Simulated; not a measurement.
## LiIn: one input, then a changed one

The cell is COD entry 1539527, as deposited and not checked against the literature; nothing was relaxed. It is an old determination, and later ones may differ.

First run: DFT, PBE, PAW with the program's default frozen-core files, scalar-relativistic.

Command: `dft run input.yaml --threads 1 --pin off --max-ram 3072MiB --backend cpu --events-out ev --progress --plain --runs-dir out` The run took about 36 s on 1 thread of a shared machine.

```yaml
crystal:
  lattice:
    - [0.0, 3.393, 3.393]
    - [3.393, 0.0, 3.393]
    - [3.393, 3.393, 0.0]
  atoms:
    - { symbol: Li, position: [0.0, 0.0, 0.0] }
    - { symbol: Li, position: [0.25, 0.25, 0.25] }
    - { symbol: In, position: [0.5, 0.5, 0.5] }
    - { symbol: In, position: [0.75, 0.75, 0.75] }
kpoints:
  mp_grid: { grid: [9, 9, 9] }
  band_path:
    path:
      - [0.0, 0.0, 0.0]
      - [0.5, 0.0, 0.5]
      - [0.625, 0.25, 0.625]
      - [0.375, 0.375, 0.75]
      - [0.0, 0.0, 0.0]
      - [0.5, 0.5, 0.5]
      - [0.5, 0.25, 0.75]
      - [0.5, 0.0, 0.5]
    npoints: 8
scf:
  occupations: { method: fermi_dirac, width: 0.03 }
hamiltonian:
  xc: pbe
  pseudopotentials: { kind: paw }
output:
  forces: true
  stress: true
  eigenvalues: true
  efg: { contact_densities: true }
  populations: true
  bader: true
  dos: { projected: true, de: 0.2, e_range: [-14, 8] }
  write_density: true
  write_potential: true
  elf: true
  volumetric_format: npy
```

Result: converged; pressure 1.83 GPa; no gap on the k mesh; 7 SCF iterations.

No spin–orbit coupling, which matters for the heavy atoms here.

The input is then changed:

```diff
@@ -27,4 +27,5 @@
   xc: pbe
   pseudopotentials: { kind: paw }
+  dispersion: d4
 output:
   forces: true
@@ -33,9 +34,3 @@
   efg: { contact_densities: true }
   populations: true
-  bader: true
-  dos: { projected: true, de: 0.2, e_range: [-14, 8] }
-  write_density: true
-  write_potential: true
-  elf: true
-  volumetric_format: npy
```

Task: Predict the outcome of the changed run.

Result: It converged; pressure 0.33 GPa; no gap on the k mesh; 7 SCF iterations.

The results part of its log:

```
SCF 1 converged in 7 iterations: F = -11606.834506 eV  dr2 = 2.10e-9
  greatest PAW one-centre occupation: 1.000 electrons in one spin orbital (limit 2), on the Li atom at site 1 (counted from 0), in its partial waves of l = 0
NSCF: frozen V_eff on 57 k-points
SCF converged after 7 iterations
Free energy (F): -11606.834506 eV
Harris-Foulkes:  -11606.834506 eV  (|F-HF|=5.77e-10)
Internal energy: -11606.831129 eV  (E = F + TS)
E sigma→0 (E₀):  -11606.832818 eV
Entropy (-TS):   -0.003377 eV (-0.844 meV/atom)
Fermi energy:    8.555033 eV
--- Per-component energies (eV) ---
  E_band       = -251.727468
  E_kinetic    = 530.914271
  E_local      = -2712.118276  (includes V_loc(G=0)·N_el)
  E_nonlocal   = 665.289144
  E_hartree    = 1061.163370
  E_xc         = -453.537010
  E_vxc        = -228.313572  (∫ρ·V_xc dr)
  E_paw        = -8350.091316  (= ΣΔE_a)
  E_vpaw       = -629.823404  (= ΣTr[D̂ρ^β])
  E_aug_tail   = 0.000079  (compensation charges beyond the density's cutoff)
  E_ewald      = -2347.741079
  E_disp       = -0.710312  (pairwise vdW)
  E_smearing   = -0.003377  (= −TS)
  E_closure    = -0.000000  (closes the sum)
  Σ components = -11606.834506   (vs F -11606.834506, Δ=0.00e0)
--- Forces (eV/Å), atoms counted from 1 ---
  atom   1  Li    -0.00000000     0.00000000    -0.00000000
  atom   2  Li    -0.00000000     0.00000000     0.00000000
  atom   3  In     0.00000000     0.00000000    -0.00000000
  atom   4  In     0.00000000     0.00000000    -0.00000000
  max |Σ_I F_I| component: 7.86e-17 eV/Å
--- Stress (GPa, compression-positive) ---
        0.332382      -0.000000      -0.000000
       -0.000000       0.332382      -0.000000
       -0.000000       0.000000       0.332382
  P = ⅓ Tr σ = 0.3324 GPa (3.324 kbar)
--- PAW observables at the nuclei: V_zz in 10²¹ V/m², potentials from the cell's mean, atoms counted from 1 ---
  atom   1  Li V_zz =    -0.000000   η = 0.0000   by run symmetry: forbidden
            electrostatic potential = -169.971967 V   contact ρ = 94.446845 e/Å³
  atom   2  Li V_zz =    -0.000000   η = 0.0000   by run symmetry: forbidden
            electrostatic potential = -169.971967 V   contact ρ = 94.446845 e/Å³
  atom   3  In V_zz =    +0.000000   η = 0.0000   by run symmetry: forbidden
            electrostatic potential = -7936.967820 V   contact ρ = 1133029.108620 e/Å³
  atom   4  In V_zz =    -0.000000   η = 0.0000   by run symmetry: forbidden
            electrostatic potential = -7936.967820 V   contact ρ = 1133029.108620 e/Å³
--- Band table (eV; the first three rows and the last of 35) ---
  k-point 0: bands = ["-39.0041", "-38.9852", "-6.7534", "-6.7534", "-6.7534", "-6.7033", "-6.7033", "-6.3426", "-6.3426", "-6.3426", "-6.2792", "-6.2792", "-0.7720", "9.1581", "9.2073", "9.2073", "9.2073", "9.5755", "9.5755", "9.5755"]
  k-point 1: bands = ["-39.0037", "-38.9856", "-6.7680", "-6.7680", "-6.7505", "-6.6835", "-6.6835", "-6.3518", "-6.3518", "-6.3468", "-6.2723", "-6.2723", "-0.6620", "7.3355", "8.6805", "8.6805", "9.1987", "10.1928", "10.1928", "11.2231"]
  k-point 2: bands = ["-39.0025", "-38.9868", "-6.7851", "-6.7851", "-6.7434", "-6.6551", "-6.6551", "-6.3665", "-6.3665", "-6.3568", "-6.2619", "-6.2619", "-0.3379", "5.5824", "8.1930", "8.1930", "8.9219", "10.3072", "10.3072", "11.8866"]
  k-point 34: bands = ["-38.9959", "-38.9934", "-6.8393", "-6.8327", "-6.6371", "-6.5748", "-6.5376", "-6.4739", "-6.4733", "-6.4177", "-6.2095", "-6.2024", "1.8213", "2.6958", "5.0208", "5.4783", "10.1673", "10.4815", "11.4908", "12.5416"]
--- Löwdin populations: 4 sites ---
  site symbol       q [e]
     0     Li      2.2806
     1     Li      2.2806
     2     In     13.6500
     3     In     13.6500
  spilling = 0.004335 (of n_electrons = 32.000000)
```
